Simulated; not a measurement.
**LaP5**

Computed with an electronic-structure code (plane waves, PAW, 420 eV cutoff): PBE with spin–orbit coupling, two-component spinors, Γ-centred 6×4×6 mesh, 0.05 eV Gaussian smearing; PAW files: the program's generated set soft_2.

```xyz
12
Lattice="4.9329 0.0000 -0.0046 0.0000 9.7192 0.0000 -1.4930 0.0000 5.4141" Properties=species:S:1:pos:R:3 pbc="T T T"
La    2.0389    2.4298    0.6695
La    1.4010    7.2894    4.7400
P     0.2032    2.4298    3.0926
P     3.2367    7.2894    2.3169
P     2.5917    0.4137    4.8172
P     0.8482    5.2733    0.5923
P     0.8482    9.3055    0.5923
P     2.5917    4.4459    4.8172
P     3.5430    0.8841    2.9060
P    -0.1031    5.7437    2.5035
P    -0.1031    8.8350    2.5035
P     3.5430    3.9754    2.9060
```

The chain of runs began from a cell as deposited in COD, expanded in volume.

The pressure at this geometry is 0.0 GPa.

Which orbitals carry the states at the Fermi level, and how many states are there?

Within 0.1 eV of it: P 3p 71 %, La 5d 14 % (shares among the projected shells). The density of states at the Fermi level is about 0.47 states/eV per cell, averaged over 0.3 eV.

Density of states (tetrahedra, averaged over 0.4 eV; states/eV per cell of 12 atoms; energy in eV from the Fermi level; projections on Löwdin-orthogonalised atomic orbitals, summed over sites):

```csv
E,total,P 3p,La 5d,P 3s,La 4f j=5/2,La 4f j=7/2
-5.65,5.2,4.4,0.2,0.4,0.0,0.0
-5.25,6.8,5.6,0.3,0.6,0.0,0.0
-4.85,5.7,4.7,0.3,0.5,0.0,0.0
-4.45,6.4,5.2,0.3,0.6,0.0,0.0
-4.05,5.1,4.0,0.3,0.4,0.0,0.0
-3.65,7.8,6.2,0.6,0.6,0.0,0.0
-3.25,8.3,6.6,0.7,0.5,0.0,0.0
-2.85,7.0,5.5,0.7,0.4,0.0,0.0
-2.45,7.3,5.7,0.9,0.4,0.0,0.0
-2.05,8.0,6.1,1.1,0.4,0.1,0.1
-1.65,7.0,5.2,1.1,0.3,0.1,0.1
-1.25,5.1,3.8,0.7,0.2,0.1,0.1
-0.85,4.6,3.4,0.6,0.2,0.1,0.1
-0.45,2.1,1.7,0.2,0.0,0.1,0.1
-0.05,0.7,0.5,0.1,0.0,0.0,0.0
0.35,2.0,0.9,0.5,0.2,0.1,0.1
0.75,4.4,1.8,1.1,0.4,0.3,0.3
1.15,9.8,3.2,2.2,1.0,1.5,1.0
1.55,17.9,3.0,2.4,0.8,7.7,2.8
```

Wall time of the runs with 12 atoms in the input: PBE single point, 68 s; PBE single point with spin-orbit coupling, 3.2 min. They ran on 4 threads of Intel Xeon Platinum 8259CL (Skylake/Cascade Lake). Launch command: `dft run input.yaml --threads 4 --pin off --max-ram 8192MiB --backend cpu --events-out ev --progress --plain --runs-dir out`. This isn't a like-for-like benchmark. The hosts were shared, and the program was a development build.
